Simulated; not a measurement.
# Na2H4Pt: the band gap up the ladder of functionals

The task here is to estimate one member of a computed series from the others.

Program: an electronic-structure code. PAW datasets, plane waves. No spin polarisation and no zero-point or thermal motion.

## Starting point

The cell was relaxed beforehand with r2SCAN.

It is tetragonal, I4/mmm (No. 139); conventional cell a = 5.208 Å, c = 6.629 Å, 12.84 Å³ an atom. Na has 8 H at 2.49 Å; H has 1 Pt at 1.64 Å; Pt has 4 H at 1.64 Å.

As a file:

```
Na H Pt
1.0
    -2.60410    2.60410    3.31429
     2.60410   -2.60410    3.31429
     2.60410    2.60410   -3.31429
Na H Pt
2 4 1
Direct
  0.75000 0.25000 0.50000
  0.25000 0.75000 0.50000
  0.22320 0.22320 0.44640
  0.22320 0.77680 0.00000
  0.77680 0.77680 0.55360
  0.77680 0.22320 0.00000
  0.00000 0.00000 0.00000
```

Set-up of the first run:

Contents of input.yaml:

```yaml
crystal:
  lattice:
    - [-2.6041015745, 2.6041015745, 3.314285176]
    - [2.6041015745, -2.6041015745, 3.314285176]
    - [2.6041015745, 2.6041015745, -3.314285176]
  atoms:
    - { symbol: Na, position: [0.75, 0.25, 0.5] }
    - { symbol: Na, position: [0.25, 0.75, 0.5] }
    - { symbol: H, position: [0.22320157, 0.22320157, 0.4464031399] }
    - { symbol: H, position: [0.22320157, 0.77679843, 0.0] }
    - { symbol: H, position: [0.77679843, 0.77679843, 0.5535968601] }
    - { symbol: H, position: [0.77679843, 0.22320157, 0.0] }
    - { symbol: Pt, position: [0.0, 0.0, 0.0] }
kpoints:
  mp_grid: { grid: [8, 8, 8] }
  band_path:
    path:
      - [[0.0, 0.0, 0.0], [-1.083842930492e-17, 1.083842930492e-17, 0.5], [0.25, 0.25, 0.25], [-1.402658804339e-17, 0.5, 1.402658804339e-17], [0.0, 0.0, 0.0], [0.5, 0.5, -0.5], [0.4043391486306, 0.5956608513694, -0.4043391486306]]
      - [[-0.4043391486306, 0.4043391486306, 0.4043391486306], [0.0, 0.0, 0.0]]
      - [[-1.083842930492e-17, 1.083842930492e-17, 0.5], [-0.3086782972612, 0.3086782972612, 0.5]]
      - [[0.5, 0.5, -0.3086782972612], [0.5, 0.5, -0.5]]
    npoints: 10
hamiltonian:
  xc: pbe
scf:
  occupations: { method: fermi_dirac, width: 0.02 }
  n_extra_bands: 5
output:
  forces: true
  stress: true
  eigenvalues: true
```

Command:

```
$ dft run input.yaml --threads 2 --pin off --max-ram 20275MiB --backend cpu --events-out ev --progress --plain --runs-dir out
```

Among the steps run: PBE band path; r2SCAN at the same geometry; Single point with HSE06; Single point with PBE+SOC; Single point with PBE0.

One table of the session follows, with a row left open; its other results are not shown here.

```
  level  gap (eV)
    PBE      2.16
 r2SCAN      2.55
  HSE06      3.21
PBE+SOC      1.89
   PBE0         ?
```

Estimate the missing values for PBE0.

As computed: gap (eV): 3.92. In the column «gap (eV)» it is the highest.

Meshes: PBE 8×8×8, r2SCAN 8×8×8, HSE06 4×4×4, PBE+SOC 8×8×8, PBE0 4×4×4

In words: The gap runs from 1.89 eV (PBE+SOC) to 3.92 eV (PBE0). Against HSE06, PBE is short by 1.05 eV, at 67 % of it, and r2SCAN 79 %. PBE0 lies 0.70 eV above HSE06, which differs from it by screening the long-range exchange.

To keep in mind: Warnings in the runs' records: stress scf threshold loose, stress exchange threshold loose.

Time and hardware: 5 timed runs behind this (inputs of 7 atoms) needed 3.5 to 38 s of wall time each (median 19 s), on 2 threads of AMD EPYC 7R13 (Zen 3), plus one NVIDIA H100 GPU for 3 of the runs. Among them: PBE band structure, 3.5 s on 2 threads; r2SCAN single point, 6.7 s on 2 threads; HSE06 single point, 24 s on one NVIDIA H100 GPU, with 2 threads; PBE0 single point, 38 s on one NVIDIA H100 GPU, with 2 threads. The times give a sense of scale, and aren't a controlled comparison. The hosts were shared, and the program was a development build.
